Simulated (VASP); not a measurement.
# SnTe: 2 changes to a working input (surface energy)

SnTe, slab, 8 atoms in the cell. PBE; PAW potentials Te, Sn_d (PBE set).

This input works:

INCAR.step1:
```
SYSTEM = SnTe
PREC = Accurate
ENCUT = 310
EDIFF = 1E-6
ISMEAR = 0
SIGMA = 0.05
LREAL = .False.
LASPH = .True.
ALGO = Normal
NELM = 120
LWAVE = .False.
LCHARG = .False.
GGA = PE
KPAR = 8
```

INCAR.step2, as INCAR.step1 but for:
```
- KPAR = 8
```

INCAR.step3, as INCAR.step2 but for:
```
+ LVHAR = .True.
+ LVACPOTAV = .True.
+ LDIPOL = .True.
+ IDIPOL = 3
+ DIPOL = 0.5 0.5 0.5
+ IBRION = 2
+ NSW = 80
+ EDIFFG = -0.02
+ ISIF = 2
```

KPOINTS.step1:
```
Automatic mesh
0
Gamma
  4 3 24
  0 0 0
```

KPOINTS.step2:
```
Automatic mesh
0
Gamma
  4 3 1
  0 0 0
```

POSCAR.step1:
```
SnTe
1.0
    4.5269844500      0.0000000000      0.0000000000
    0.0000000000      6.4021228059      0.0000000000
    2.2634922250      3.2010614029      2.2634922250
Te Sn
1 1
Direct
    0.0000000000      0.5000000000      0.0000000000
    0.0000000000      0.0000000000      0.0000000000
```

POSCAR.step2:
```
SnTe
1.0
    4.5269844500      0.0000000000      0.0000000000
    0.0000000000      6.4021228059      0.0000000000
    0.0000000000      0.0000000000     18.7904766767
Te Sn
4 4
Direct
    0.2500000000      0.7500000000      0.3193106861
    0.7500000000      0.2500000000      0.4397702287
    0.2500000000      0.7500000000      0.5602297713
    0.7500000000      0.2500000000      0.6806893139
    0.2500000000      0.2500000000      0.3193106861
    0.7500000000      0.7500000000      0.4397702287
    0.2500000000      0.2500000000      0.5602297713
    0.7500000000      0.7500000000      0.6806893139
```

Commands (each step's output is kept before the next begins):
```
cat potpaw_PBE.64/Te/POTCAR potpaw_PBE.64/Sn_d/POTCAR > POTCAR
cp INCAR.step1 INCAR
cp KPOINTS.step1 KPOINTS
cp POSCAR.step1 POSCAR
mpirun -np 8 vasp_std > vasp.out
rm WAVECAR CHG
cp INCAR.step2 INCAR
cp KPOINTS.step2 KPOINTS
cp POSCAR.step2 POSCAR
mpirun -np 8 vasp_std > vasp.out
rm WAVECAR CHG
cp INCAR.step3 INCAR
mpirun -np 8 vasp_std > vasp.out
```

Change A:

```
(step 3)
- NSW = 80
+ NSW = 2
```

Change B:

```
(step 3)
- IBRION = 2
+ IBRION = 1
+ POTIM = 3.0
```

How does each of the changed runs end?

## Answer

- A: NSW stops the run before it has reached its goal. Too few ionic steps.
- B: The run ends normally, and stays near the working input's results: surface energy within 0.02 J/m²; top spacing change within 0.8 % of the bulk spacing; face levels within 0.05 eV.

NSW ends the run before it has reached its goal, and VASP stops without an error.

Time and hardware: 4 timed runs behind this (1 unconverged or failed) lasted 30 s to 52 min of wall time each, on 8 MPI ranks of Intel Xeon 6975P-C (Granite Rapids). Among them: PBE relaxation, 52 min. The hosts were shared with other jobs.
